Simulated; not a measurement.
# MoRh3 (database structure): how the settings move a single-point run

Question: which choices in the input matter for MoRh3 (database structure)?

Program: an electronic-structure code. Level of theory: reference: DFT PBE, plane waves, PAW, scalar-relativistic, no spin polarisation. These are calculated values, not measurements.

## 1. The structure to begin with

It takes space group P6_3/mmc (No. 194, hexagonal). The conventional cell has a = 5.545 Å, b = 5.545 Å, c = 4.421 Å, α = 90.00°, β = 90.00°, γ = 120.00°. Mo (site symmetry -6m2) has 12 Rh at 2.73 to 2.77 Å as nearest neighbours. Around Rh (site symmetry mm2) lie 4 Mo at 2.73 to 2.77 Å and 8 Rh at 2.73 to 2.78 Å.

Coordinates:

```xyz
8
Lattice="2.7727 4.8025 0.0000 -2.7727 4.8025 0.0000 0.0000 0.0000 4.4213" Properties=species:S:1:pos:R:3 pbc="T T T"
Mo   -0.0003    3.2018    1.1053
Mo   -0.0003    6.4031    3.3160
Rh    0.0000    8.0009    1.1053
Rh   -1.3836    4.0005    3.3160
Rh   -1.3836    5.6045    1.1053
Rh    0.0000    1.6040    3.3160
Rh    1.3836    5.6045    1.1053
Rh    1.3836    4.0005    3.3160
```

## 2. Baseline

input.yaml reads:

```yaml
crystal:
  lattice:
    - [2.772706, 4.802464, 0.0]
    - [-2.772706, 4.802464, 0.0]
    - [0.0, 0.0, 4.421288]
  atoms:
    - { symbol: Mo, position: [0.3333, 0.3334, 0.25] }
    - { symbol: Mo, position: [0.6666, 0.6667, 0.75] }
    - { symbol: Rh, position: [0.833, 0.833, 0.25] }
    - { symbol: Rh, position: [0.167, 0.666, 0.75] }
    - { symbol: Rh, position: [0.334, 0.833, 0.25] }
    - { symbol: Rh, position: [0.167, 0.167, 0.75] }
    - { symbol: Rh, position: [0.833, 0.334, 0.25] }
    - { symbol: Rh, position: [0.666, 0.167, 0.75] }
  symmetry: { tolerance: 0.0003 }
kpoints:
  mp_grid: { grid: [4, 4, 4], shift: [0, 0, 0] }
magnetization:
  spin_polarized: false
scf:
  occupations: { method: fermi_dirac }
hamiltonian:
  pseudopotentials: { kind: paw }
  xc: pbe
basis:
  ecutwfc: 420
output:
  forces: true
  stress: true
  eigenvalues: true
```

Run with:

```
$ dft run input.yaml --threads 1 --pin off --max-ram 2560MiB --backend cpu --events-out ev --progress --plain --runs-dir out
```

Log (excerpt; [...] marks lines left out):

```text
Warning: the atoms were moved onto the symmetric positions of the space group found under crystal.symmetry.tolerance 3.0e-4 (fractional; no operation is sought that the atoms, as they stand in a round, miss by more than twice it, and no atom is moved by as much as it), and the run uses [...]
Warning: RAYON_NUM_THREADS=1 ignored (pool sized by the plan → 1); use --threads N
[...]
Pseudopotentials: kind: paw
Pseudopotential: Mo, paw, valence charge 14, recommended cutoff 420 eV (normal), Mo.paw
Pseudopotential: Rh, paw, valence charge 17, recommended cutoff 420 eV (normal), Rh.paw
Functional definition: PBE
[...]
Crystal: 8 atoms, lattice volume = 117.746 Å³
Basis set: ecut = 420 eV, 2307 PW (Γ), exchange–correlation on 80×80×60 points (8 copies of the dense FFT grid, shifted against one another)
Bands: 78, of which v1, the nominal top of the filled ones, is band 65 counted from 1 (64 counted from 0)
Symmetry: 24 space group operations
Space group: P63/mmc (ITA 194), of the structure as read, at distance tolerance 1.5e-3 Å
k-points: 12 of 64
[...]
SCF iter   1: F=—  HF=-48331.496059 eV  |F-HF|=—  |Δ(HF+E_count)|=         —  Δρ=6.44e-3  dr2=1.50e-2  ethr=1.77e-3  ⟨swp⟩=5.2  Hψ=2925  notcnv=0
[...]
SCF iter   6: F=-48331.507826 eV  HF=-48331.507826 eV  |F-HF|=1.93e-8  |Δ(HF+E_count)|=   5.58e-8  Δρ=6.81e-6  dr2=5.21e-8  ethr=7.69e-11  ⟨swp⟩=4.1  Hψ=2967  notcnv=0
[...]
SCF converged after 6 iterations
Free energy (F): -48331.507826 eV
[...]
E sigma→0 (E₀):  -48331.396337 eV
Entropy (-TS):   -0.222977 eV (-27.872 meV/atom)
Fermi energy:    21.162926 eV
[...]
--- Forces (eV/Å), atoms counted from 1 ---
  atom   1  Mo    -0.00000000    -0.00000000     0.00000000
  atom   2  Mo    -0.00000000     0.00000000     0.00000000
  atom   3  Rh     0.00000000    -0.03489454     0.00000000
  atom   4  Rh     0.03021956    -0.01744727     0.00000000
  atom   5  Rh     0.03021956     0.01744727     0.00000000
  atom   6  Rh     0.00000000     0.03489454     0.00000000
  atom   7  Rh    -0.03021956     0.01744727     0.00000000
  atom   8  Rh    -0.03021956    -0.01744727     0.00000000
[...]
--- Stress (GPa, compression-positive) ---
       -7.069775      -0.000000       0.000000
        0.000000      -7.069775       0.000000
        0.000000       0.000000      -8.037016
  P = ⅓ Tr σ = -7.3922 GPa (-73.922 kbar)
--- Band table (eV; the first three rows and the last of 12) ---
[...]
```

Wall time 4.8 s (1 thread of Intel Xeon Platinum 8259CL at 2.50GHz (Skylake/Cascade Lake), shared host); peak memory 0.49 GiB.

## 3. Changed: mp_grid.grid [2, 2, 2]

Edit input.yaml of step 2 so:

```diff
@@ -16,3 +16,3 @@
 kpoints:
-  mp_grid: { grid: [4, 4, 4], shift: [0, 0, 0] }
+  mp_grid: { grid: [2, 2, 2], shift: [0, 0, 0] }
 magnetization:
@@ -30 +30,5 @@
   eigenvalues: true
+  write_density: true
+  write_potential: true
+  elf: true
+  volumetric_format: npy
```

Run with:

```
$ dft run input.yaml --threads 1 --pin off --max-ram 2560MiB --backend cpu --events-out ev --progress --plain --runs-dir out
```

Log (excerpt; [...] marks lines left out):

```text
Warning: the atoms were moved onto the symmetric positions of the space group found under crystal.symmetry.tolerance 3.0e-4 (fractional; no operation is sought that the atoms, as they stand in a round, miss by more than twice it, and no atom is moved by as much as it), and the run uses [...]
Warning: RAYON_NUM_THREADS=1 ignored (pool sized by the plan → 1); use --threads N
[...]
[... 4 set-up lines as earlier in the session ...]
[...]
Crystal: 8 atoms, lattice volume = 117.746 Å³
Basis set: ecut = 420 eV, 2307 PW (Γ), exchange–correlation on 80×80×60 points (8 copies of the dense FFT grid, shifted against one another)
Bands: 78, of which v1, the nominal top of the filled ones, is band 65 counted from 1 (64 counted from 0)
[... 2 set-up lines as earlier in the session ...]
k-points: 4 of 8
[...]
SCF iter   1: F=—  HF=-48332.104374 eV  |F-HF|=—  |Δ(HF+E_count)|=         —  Δρ=1.99e-2  dr2=5.57e-1  ethr=1.77e-3  ⟨swp⟩=5.2  Hψ=973  notcnv=0
[...]
SCF iter   7: F=-48332.059729 eV  HF=-48332.059729 eV  |F-HF|=2.12e-8  |Δ(HF+E_count)|=   2.96e-8  Δρ=8.95e-6  dr2=5.53e-8  ethr=7.69e-11  ⟨swp⟩=7.8  Hψ=1868  notcnv=0
[...]
SCF converged after 7 iterations
Free energy (F): -48332.059729 eV
[...]
E sigma→0 (E₀):  -48331.952995 eV
Entropy (-TS):   -0.213467 eV (-26.683 meV/atom)
Fermi energy:    21.285116 eV
[...]
--- Forces (eV/Å), atoms counted from 1 ---
  atom   1  Mo     0.00000000    -0.00000000     0.00000000
  atom   2  Mo     0.00000000     0.00000000     0.00000000
  atom   3  Rh     0.00000000     0.09811531     0.00000000
  atom   4  Rh    -0.08497035     0.04905766     0.00000000
  atom   5  Rh    -0.08497035    -0.04905766     0.00000000
  atom   6  Rh     0.00000000    -0.09811531     0.00000000
  atom   7  Rh     0.08497035    -0.04905766     0.00000000
  atom   8  Rh     0.08497035     0.04905766     0.00000000
[...]
--- Stress (GPa, compression-positive) ---
       -8.238411       0.000000       0.000000
        0.000000      -8.238411       0.000000
        0.000000       0.000000      -8.707584
  P = ⅓ Tr σ = -8.3948 GPa (-83.948 kbar)
--- Band table (eV) ---
[...]
```

It took 4.6 s on 1 thread of Intel Xeon Platinum 8259CL at 2.50GHz (Skylake/Cascade Lake), shared host; peak memory 0.44 GiB.

Changing the k-point mesh moves the energy by -69.0 meV/atom, and the pressure goes from -7.4 to -8.4 GPa and the largest force goes from 0.03 to 0.10 eV/Å. Sampling errors of the energy have no fixed sign. The variant is not converged in its settings.

## 4. Variant: symmetry.detect false, mp_grid.grid [5, 5, 5], dispersion d4, tolerance left out

Edit input.yaml of step 2 so:

```diff
@@ -14,5 +14,5 @@
     - { symbol: Rh, position: [0.666, 0.167, 0.75] }
-  symmetry: { tolerance: 0.0003 }
+  symmetry: { detect: false }
 kpoints:
-  mp_grid: { grid: [4, 4, 4], shift: [0, 0, 0] }
+  mp_grid: { grid: [5, 5, 5], shift: [0, 0, 0] }
 magnetization:
@@ -24,2 +24,3 @@
   xc: pbe
+  dispersion: d4
 basis:
```

Run with:

```
$ dft run input.yaml --threads 1 --pin off --max-ram 2560MiB --backend cpu --events-out ev --progress --plain --runs-dir out
```

Log (excerpt; [...] marks lines left out):

```text
Warning: RAYON_NUM_THREADS=1 ignored (pool sized by the plan → 1); use --threads N
[...]
[... 4 set-up lines as earlier in the session ...]
[...]
Crystal: 8 atoms, lattice volume = 117.746 Å³
Basis set: ecut = 420 eV, 2307 PW (Γ), exchange–correlation on 80×80×60 points (8 copies of the dense FFT grid, shifted against one another)
Bands: 78, of which v1, the nominal top of the filled ones, is band 65 counted from 1 (64 counted from 0)
Symmetry: 1 space group operations
k-points: 63 of 125 (time reversal used)
[...]
SCF iter   1: F=—  HF=-48337.510759 eV  |F-HF|=—  |Δ(HF+E_count)|=         —  Δρ=6.63e-3  dr2=1.24e-2  ethr=1.77e-3  ⟨swp⟩=5.5  Hψ=15484  notcnv=0
[...]
SCF iter   7: F=-48337.521956 eV  HF=-48337.521956 eV  |F-HF|=2.36e-9  |Δ(HF+E_count)|=   1.01e-9  Δρ=2.68e-6  dr2=4.76e-9  ethr=7.69e-11  ⟨swp⟩=3.0  Hψ=13484  notcnv=0
[...]
SCF converged after 7 iterations
Free energy (F): -48337.521956 eV
[...]
E sigma→0 (E₀):  -48337.406474 eV
Entropy (-TS):   -0.230964 eV (-28.870 meV/atom)
Fermi energy:    21.226978 eV
[...]
--- Forces (eV/Å), atoms counted from 1 ---
  atom   1  Mo     0.00225202    -0.00113484    -0.00000005
  atom   2  Mo     0.00225200     0.00113487     0.00000005
  atom   3  Rh    -0.00078954    -0.01092231     0.00000010
  atom   4  Rh     0.00825644    -0.00530724     0.00000000
  atom   5  Rh     0.00825621     0.00530716    -0.00000006
  atom   6  Rh    -0.00078939     0.01092244    -0.00000005
  atom   7  Rh    -0.00971921     0.00523991    -0.00000004
  atom   8  Rh    -0.00971897    -0.00523994     0.00000006
[...]
--- Stress (GPa, compression-positive) ---
      -14.298582      -0.000000      -0.000000
       -0.000000     -14.298782      -0.000000
       -0.000000      -0.000000     -16.136757
  P = ⅓ Tr σ = -14.9114 GPa (-149.114 kbar)
--- Band table (eV; the first three rows and the last of 63) ---
[...]
```

Wall time 43 s (1 thread of Intel Xeon Platinum 8259CL at 2.50GHz (Skylake/Cascade Lake), shared host); peak memory 0.7 GiB.

The energy moves by -751.8 meV/atom, nearly all of it the dispersion term itself (-756.2 meV/atom); that offset belongs to the model and is no gain or loss of stability; the pressure goes from -7.4 to -14.9 GPa and the largest force goes from 0.03 to 0.01 eV/Å.

## 5. Variant: dr2_threshold 1.0e-09, eigensolver.kind davidson

Edit input.yaml of step 2 so:

```diff
@@ -21,2 +21,4 @@
   occupations: { method: fermi_dirac }
+  convergence: { dr2_threshold: 1.0e-09 }
+  eigensolver: { kind: davidson }
 hamiltonian:
@@ -30 +32,5 @@
   eigenvalues: true
+  write_density: true
+  write_potential: true
+  elf: true
+  volumetric_format: npy
```

Run with:

```
$ dft run input.yaml --threads 1 --pin off --max-ram 2560MiB --backend cpu --events-out ev --progress --plain --runs-dir out
```

Log (excerpt; [...] marks lines left out):

```text
Warning: the atoms were moved onto the symmetric positions of the space group found under crystal.symmetry.tolerance 3.0e-4 (fractional; no operation is sought that the atoms, as they stand in a round, miss by more than twice it, and no atom is moved by as much as it), and the run uses [...]
Warning: output.stress: scf.convergence.dr2_threshold = 1e-9 eV is looser than the 8e-10 eV advised for a printed stress (1e-10 eV for each atom of the cell: 8). What an SCF threshold leaves in a stress goes as its square root, and in the free energy as the threshold itself, and one [...]
Warning: RAYON_NUM_THREADS=1 ignored (pool sized by the plan → 1); use --threads N
[...]
[... 4 set-up lines as earlier in the session ...]
[...]
Crystal: 8 atoms, lattice volume = 117.746 Å³
Basis set: ecut = 420 eV, 2307 PW (Γ), exchange–correlation on 80×80×60 points (8 copies of the dense FFT grid, shifted against one another)
[...]
[... 1 set-up line as earlier in the session ...]
k-points: 12 of 64
[...]
SCF iter   1: F=—  HF=-48331.500350 eV  |F-HF|=—  |Δ(HF+E_count)|=         —  Δρ=6.48e-3  dr2=1.61e-2  ethr=1.77e-3  ⟨swp⟩=5.7  Hψ=3560  notcnv=0
[...]
SCF iter   8: F=-48331.507826 eV  HF=-48331.507826 eV  |F-HF|=5.53e-10  |Δ(HF+E_count)|=  6.55e-10  Δρ=8.08e-7  dr2=7.07e-10  ethr=5.69e-12  ⟨swp⟩=3.0  Hψ=1836  notcnv=0
[...]
SCF converged after 8 iterations
Free energy (F): -48331.507826 eV
[...]
E sigma→0 (E₀):  -48331.396337 eV
Entropy (-TS):   -0.222978 eV (-27.872 meV/atom)
Fermi energy:    21.162921 eV
[...]
--- Forces (eV/Å), atoms counted from 1 ---
  atom   1  Mo    -0.00000000    -0.00000000     0.00000000
  atom   2  Mo    -0.00000000     0.00000000     0.00000000
  atom   3  Rh     0.00000000    -0.03492214     0.00000000
  atom   4  Rh     0.03024346    -0.01746107     0.00000000
  atom   5  Rh     0.03024346     0.01746107     0.00000000
  atom   6  Rh     0.00000000     0.03492214     0.00000000
  atom   7  Rh    -0.03024346     0.01746107     0.00000000
  atom   8  Rh    -0.03024346    -0.01746107     0.00000000
[...]
--- Stress (GPa, compression-positive) ---
       -7.069898       0.000000       0.000000
        0.000000      -7.069898       0.000000
        0.000000       0.000000      -8.037297
  P = ⅓ Tr σ = -7.3924 GPa (-73.924 kbar)
--- Band table (eV; the first three rows and the last of 12) ---
[...]
```

Run time: 17 s. Hardware: 1 thread of Intel Xeon Platinum 8259CL at 2.50GHz (Skylake/Cascade Lake), shared host; peak memory 0.48 GiB.

With the changed convergence setting and solver the energy agrees within 0.5 meV/atom.

## 6. Changed: eigensolver.kind davidson, dr2_threshold 1.0e-11, xc_grid 1, basis.precision f64

Edit input.yaml of step 2 so:

```diff
@@ -21,2 +21,4 @@
   occupations: { method: fermi_dirac }
+  eigensolver: { kind: davidson }
+  convergence: { dr2_threshold: 1.0e-11 }
 hamiltonian:
@@ -26,2 +28,4 @@
   ecutwfc: 420
+  xc_grid: 1
+  precision: f64
 output:
```

Run with:

```
$ dft run input.yaml --threads 1 --pin off --max-ram 2560MiB --backend cpu --events-out ev --progress --plain --runs-dir out
```

Log (excerpt; [...] marks lines left out):

```text
Warning: the atoms were moved onto the symmetric positions of the space group found under crystal.symmetry.tolerance 3.0e-4 (fractional; no operation is sought that the atoms, as they stand in a round, miss by more than twice it, and no atom is moved by as much as it), and the run uses [...]
Warning: RAYON_NUM_THREADS=1 ignored (pool sized by the plan → 1); use --threads N
[...]
[... 4 set-up lines as earlier in the session ...]
[...]
Crystal: 8 atoms, lattice volume = 117.746 Å³
Basis set: ecut = 420 eV, 2307 PW (Γ)
Bands: 78, of which v1, the nominal top of the filled ones, is band 65 counted from 1 (64 counted from 0)
[... 2 set-up lines as earlier in the session ...]
k-points: 12 of 64
[...]
SCF iter   1: F=—  HF=-48331.500379 eV  |F-HF|=—  |Δ(HF+E_count)|=         —  Δρ=6.48e-3  dr2=1.61e-2  ethr=1.77e-3  ⟨swp⟩=5.7  Hψ=3560  notcnv=0
[...]
SCF iter  10: F=-48331.507796 eV  HF=-48331.507796 eV  |F-HF|=7.28e-12  |Δ(HF+E_count)|=  2.91e-11  Δρ=4.62e-8  dr2=1.76e-12  ethr=1.90e-12 (applied; sched 1.00e-12)  ⟨swp⟩=2.0  Hψ=1764  notcnv=0
[...]
SCF converged after 10 iterations
Free energy (F): -48331.507796 eV
[...]
E sigma→0 (E₀):  -48331.396307 eV
Entropy (-TS):   -0.222978 eV (-27.872 meV/atom)
Fermi energy:    21.162919 eV
[...]
--- Forces (eV/Å), atoms counted from 1 ---
  atom   1  Mo     0.00000000    -0.00000000     0.00000000
  atom   2  Mo     0.00000000     0.00000000     0.00000000
  atom   3  Rh     0.00000000    -0.03493059     0.00000000
  atom   4  Rh     0.03025078    -0.01746530     0.00000000
  atom   5  Rh     0.03025078     0.01746530     0.00000000
  atom   6  Rh     0.00000000     0.03493059     0.00000000
  atom   7  Rh    -0.03025078     0.01746530     0.00000000
  atom   8  Rh    -0.03025078    -0.01746530     0.00000000
[...]
--- Stress (GPa, compression-positive) ---
       -7.070012       0.000000       0.000000
       -0.000000      -7.070012       0.000000
        0.000000       0.000000      -8.037405
  P = ⅓ Tr σ = -7.3925 GPa (-73.925 kbar)
--- Band table (eV; the first three rows and the last of 12) ---
[...]
```

Wall time 17 s (1 thread of Intel Xeon Platinum 8259CL at 2.50GHz (Skylake/Cascade Lake), shared host); peak memory 0.45 GiB.

Changing the solver, convergence setting, numerical grids and arithmetic precision hardly moves the energy: 0.0 meV/atom. Cost: 10 SCF cycles against 6, 17 s against 4.8 s.

## 7. Comparison

```tsv
run	ending	energy change	pressure (GPa)	gap (eV)	force (eV/Å)	cycles	time
reference	converged	0	-7.4	0.00	0.03	6	4.8 s
1: mp_grid.grid [2, 2, 2]	converged	-69.0 meV/atom	-8.4	0.00	0.10	7	4.6 s
2: symmetry.detect false, mp_grid.grid [5, 5, 5], dispersion d4, tolerance left out	converged	-751.8 meV/atom (offset of the dispersion model)	-14.9	0.00	0.01	7	43 s
3: dr2_threshold 1.0e-09, eigensolver.kind davidson	converged	0.0 meV/atom	-7.4	0.00	0.03	8	17 s
4: eigensolver.kind davidson, dr2_threshold 1.0e-11, xc_grid 1, basis.precision f64	converged	0.0 meV/atom	-7.4	0.00	0.03	10	17 s
```

Times don't compare one to one where runs were asked for different outputs or read a saved state (see the inputs); cycles may leave out searches for a lower state.

Residual by cycle in the longest SCF loop of each run; runs are numbered as in the table. The quantity is the density residual dr2, in eV.

```tsv
cycle	reference	run 1	run 2	run 3	run 4
1	0.015	0.557	0.0124	0.0161	0.0161
2	0.00473	0.147	0.00403	0.00453	0.00453
3	2.4e-4	0.0013	2.2e-4	1.2e-4	1.2e-4
4	1.6e-5	6.8e-5	1.2e-5	8.1e-6	8.0e-6
5	1.1e-6	5.5e-6	5.9e-7	8.9e-7	8.7e-7
6	5.2e-8	4.3e-7	1.2e-7	6.8e-8	6.8e-8
7	-	5.5e-8	4.8e-9	7.4e-9	7.3e-9
8	-	-	-	7.1e-10	6.8e-10
9	-	-	-	-	2.5e-11
10	-	-	-	-	1.8e-12
```

Of the converged runs whose energies compare with the reference's, «mp_grid.grid [2, 2, 2]» moves the energy most (-69.0 meV/atom).

The reference has limits of its own: it is run without spin, though an odd electron count or open d shells could carry moments; its mesh is coarse for a cell with so small a gap or none.
